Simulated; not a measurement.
# Eu4Bi2O with hamiltonian.xc, basis.ecutrho_ratio, scf.n_extra_bands changed

All numbers are calculated (PBEsol+U (Eu 6 eV), collinear spin, no spin-orbit coupling; PAW set soft_2, 420 eV, k-mesh 10×10×10), not measured. These are the settings of the reference run.

Cell:

```
CELL_PARAMETERS angstrom
-2.46001 2.46001 8.53778
2.46001 -2.46001 8.53778
2.46001 2.46001 -8.53778
ATOMIC_POSITIONS crystal
Bi 0.63946 0.63946 0.00000
Bi 0.36054 0.36054 0.00000
Eu 0.00000 0.50000 0.50000
Eu 0.50000 0.00000 0.50000
Eu 0.83490 0.83490 0.00000
Eu 0.16510 0.16510 0.00000
O 0.00000 0.00000 0.00000
```

The reference run of this cell is solved again as a single point with these keys changed:

| key | reference run | changed run |
| --- | --- | --- |
| hamiltonian.xc | pbesol | pbe |
| basis.ecutrho_ratio | not typed | 4 |
| scf.n_extra_bands | not typed | 32 |

Q: How far do the results move?

A: 

| quantity | reference run | changed run |
| --- | --- | --- |
| pressure (GPa) | 0.0 | 2.6 |
| largest force (eV/Å) | 0.00 | 0.09 |
| gap on the mesh (eV) | 0.00 | 0.00 |
| moment of the cell (μB) | 28.00 | 28.00 |

The Hamiltonian isn't the same, so energies aren't compared. It took 13 iterations.

Caveats: the reference run: bands were filled unevenly over the k points at some point of the run; the reference run: open f or d shells may hold a state above the lowest; a single point, atoms not relaxed again.

Of two timed runs behind this (inputs of 7 atoms), the shorter took 71 s of wall time and the longer 4.2 min, on 8 threads of AMD EPYC 7R43 (Zen 3). Among them: PBEsol+U cell relaxation, 4.2 min. Launch command: `dft run input.yaml --threads 8 --pin off --max-ram 14336MiB --backend cpu --events-out ev --progress --plain --runs-dir out`. The hosts were shared with other jobs. The program was a development build.
